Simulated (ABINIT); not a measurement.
Write the native input for ABINIT 10.8.3 (patched build) that does the following.

```
Task                : band structure
Functional          : PBEsol
Potentials or basis : PseudoDojo NC SR PBEsol v0.4.1 standard
Cutoff              : 1143 eV
k mesh              : 10 × 10 × 7
Occupations         : fermi-dirac, width 0.05 eV
Spin                : no spin polarisation
```

TaRu:

```
CELL_PARAMETERS angstrom
1.65412 -2.34161 0.00000
1.65412 2.34161 0.00000
0.00000 0.00000 4.16242
ATOMIC_POSITIONS crystal
Ta 0.50000 0.50000 0.50000
Ru 0.00000 0.00000 0.00000
```

The cell comes from a database or a generator and needn't be the stable form of this composition.

These files were run (other wordings do the same):

run.abi

```
# Datasets: ground state, then fixed potential
ndtset 2

# Pseudopotentials
pp_dirpath "./"
pseudos "Ta.upf, Ru.upf"

# Structure
acell 2.8669271063 2.8669271063 4.162423 Angstrom
rprim
     0.5769668843    -0.8167675400     0.0000000000
     0.5769668843     0.8167675400     0.0000000000
     0.0000000000     0.0000000000     1.0000000000
ntypat 2
znucl 73 44
natom 2
typat 1 2
xred
     0.5000000000     0.5000000000     0.5000000000
     0.0000000000     0.0000000000     0.0000000000
chkprim 0
chksymtnons 0
tolsym 1.0e-6

# Plane-wave basis
ecut 1142.878222 eV

# Exchange and correlation
ixc -116133

# Bands and occupations
occopt 3
tsmear 0.05 eV

# SCF cycle
nstep 100

# Output
iomode 3
prtwf 0
prteig 0
prtebands 0
prtden1 1

# Dataset 1
kptopt1 1
ngkpt1 10 10 7
nshiftk1 1
shiftk1 0.0 0.0 0.0
nband1 19
tolvrs1 1.0e-10

# Dataset 2: bands along G-X-S-R-A-Z-G-Y-X1-A1-T-Y
iscf2 -2
getden2 1
nband2 25
nbdbuf2 4
tolwfr2 1.0e-11
kptopt2 -11
ndivsm2 6
prteig2 1
prtvol2 -3
kptbounds2
     0.0000000000     0.0000000000     0.0000000000
     0.3747512320     0.3747512320     0.0000000000
     0.0000000000     0.5000000000     0.0000000000
     0.0000000000     0.5000000000     0.5000000000
     0.3747512320     0.3747512320     0.5000000000
     0.0000000000     0.0000000000     0.5000000000
     0.0000000000     0.0000000000     0.0000000000
    -0.5000000000     0.5000000000     0.0000000000
    -0.3747512320     0.6252487680     0.0000000000
    -0.3747512320     0.6252487680     0.5000000000
    -0.5000000000     0.5000000000     0.5000000000
    -0.5000000000     0.5000000000     0.0000000000
```

Potentials or basis: PseudoDojo NC SR PBEsol v0.4.1 standard.

Launch:

```bash
$ abinit run.abi > log 2>&1
```

It gave:

The pressure is -8.6 GPa, the band gap on the k mesh is none (metal or under the smearing width) and the valence electrons inside the program's atomic spheres are Ta 9.24; Ru 12.88.

Caveat: spin-orbit coupling is left out, which moves the levels of the heavy elements.

It took 6.4 min on 1 thread of Arm Neoverse V1, with other jobs on the host, peak memory 0.2 GiB.
